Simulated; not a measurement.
# LuP: a single-point run

Wanted: a converged single-point run for LuP, and a check of what comes out. The structure is shown as the input types it.

Method: DFT, LDA, all-electron LAPW, scalar-relativistic.

## Step 1: Starting point

Symmetry: Fm-3m, No. 225, cubic system. Conventional cell: a = 5.596 Å, b = 5.596 Å, c = 5.596 Å, α = 90.00°, β = 90.00°, γ = 90.00°. Lu (site symmetry m-3m) is surrounded by 6 P at 2.80 Å. Around P (site symmetry m-3m) lie 6 Lu at 2.80 Å.

Coordinates:

```xyz
2
Lattice="0.0000 2.7982 2.7982 2.7982 0.0000 2.7982 2.7982 2.7982 0.0000" Properties=species:S:1:pos:R:3 pbc="T T T"
Lu    0.0000    0.0000    0.0000
P     2.7982    2.7982    2.7982
```

## Step 2: The calculation

input.yaml reads:

```yaml
crystal:
  lattice:
    - [0.0, 2.7982018813, 2.7982018813]
    - [2.7982018813, 0.0, 2.7982018813]
    - [2.7982018813, 2.7982018813, 0.0]
  atoms:
    - { symbol: Lu, position: [0.0, 0.0, 0.0] }
    - { symbol: P, position: [0.5, 0.5, 0.5] }
kpoints:
  mp_grid: { grid: [11, 11, 11] }
scf:
  occupations: { method: fixed }
  max_iter: 60
hamiltonian:
  xc: lda
  pseudopotentials: { kind: all_electron, lapw: { basis_error: 0.0005 } }
output:
  forces: true
  stress: true
  eigenvalues: true
```

Started as:

```sh
> dft run input.yaml --threads 1 --pin off --max-ram 2048MiB --backend cpu --events-out ev --progress --plain --runs-dir out
```

Q: Will this input give a usable result? If not, why, and what should change?

This run ends as converged, with warnings (band overlap at count, metallic iterate). Convergence says nothing about whether the input makes sense.

In the input, scf.occupations.method is fixed; scf.occupations.width is missing. The risk: fixed occupations where they can't hold. The run converged, but that does not make its result sound.

The test: set scf.occupations.method to fermi_dirac and scf.occupations.width to 0.03.

Time and hardware: two timed runs behind this (inputs of 2 atoms) took 11 s of wall time each, on one thread of Arm Neoverse V2. The hosts were shared, so the times are rough. The program was a development build.
